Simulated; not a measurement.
The calculation used DFT PBE, scalar-relativistic, plane waves, PAW.

Cutoff 420 eV; k points 9×9×4 on the computed 4-atom cell (Γ-centred); Gaussian smearing, width 0.02 eV; no spin polarisation.

Structure with the computed forces (eV/Å) in the last three columns:

```xyz
4
Lattice="4.0108 0.0000 0.0000 -2.0054 3.4735 0.0000 0.0000 0.0000 6.6306" Properties=species:S:1:pos:R:3:forces:R:3 pbc="T T T" pressure_GPa=1.58
Zn    0.0000    0.0000    6.6290    1.7460    1.0070    0.5800
Cd    0.0000    2.3156    3.3526    0.0590    0.0120    0.0850
S     0.3750    2.3156    5.9146   -1.9950   -1.0610   -0.7240
S     0.0000    0.0000    2.3512    0.1900    0.0420    0.0590
```

Stress tensor (GPa, compression positive):

```
3.25 2.86 1.92
2.86 1.29 1.27
1.92 1.27 0.19
```

Time and hardware: the PBE single point behind this (4 atoms in its input) took 65 s of wall time on one thread (processor not recorded). The program was a development build.
